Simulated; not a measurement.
Equilibrium volume of La by functional

```yaml
crystal:
  lattice:
    - [3.75000, 0.00000, 0.00000]
    - [-1.87500, 3.24760, 0.00000]
    - [0.00000, 0.00000, 6.07000]
  atoms:
    - { symbol: La, position: [0.33333, 0.66667, 0.25000] }
    - { symbol: La, position: [0.66667, 0.33333, 0.75000] }
```

The cell is COD entry 9008503, as deposited and not checked against the literature; nothing was relaxed. It differs from other determinations.

No spin–orbit coupling, which matters for the heavy atoms here.

All-electron LAPW, scalar-relativistic.

Sampling and basis: a Γ-centred 11×11×6 k mesh, Fermi–Dirac smearing of 0.05 eV, basis error target 0.25 meV/atom, no spin polarisation.

With PBE, a Birch–Murnaghan fit over five volumes gives V0 = 37.64 Å³/atom, B0 = 25.2 GPa and B0′ = 2.43. At the listed cell (36.96 Å³/atom) the functionals give these pressures:

| functional | P (GPa) |
| --- | --- |
| PBE | 0.47 |
| LDA | -3.00 |
| PBEsol | -1.67 |
| r²SCAN | 0.63 |

Task: Taking the stiffness at this cell, B = B0 + B0′P = 26.3 GPa, to hold for all functionals, estimate each one's zero-pressure volume for this shape.

Result: Murnaghan's form from the cell, V0 = V (1 − B0′P/B)^(−1/B0′), gives PBEsol 34.84, r²SCAN 37.88 Å³/atom, against 37.64 for PBE; in length, PBEsol -2.5 %, r²SCAN +0.2 % from PBE. Each functional's own stiffness differs, by 20 to 30 % at times, and the shifts of volume are uncertain by as much. LDA lies too far from zero pressure for this estimate.

Task: A second r²SCAN run at V/V(cell) = 0.96 gives 1.68 GPa. Use both r²SCAN points to improve its estimate.

Result: The mean modulus over that step is −ΔP/Δln V = 26 GPa. A Murnaghan curve with the same B0′ through both points has B0 = 23 GPa and V0 = 37.94 Å³/atom, which replaces the first estimate of 37.88.

Cost: 9 timed runs behind this (inputs of 2 atoms) needed 19 to 48 s of wall time each (median 20 s), on one thread of Arm Neoverse V1 (where recorded). Launch command of the longest: `dft run input.yaml --threads 1 --pin off --max-ram 2048MiB --backend cpu --events-out ev --progress --plain --runs-dir out`. Some hosts were shared, and the program was a development build.
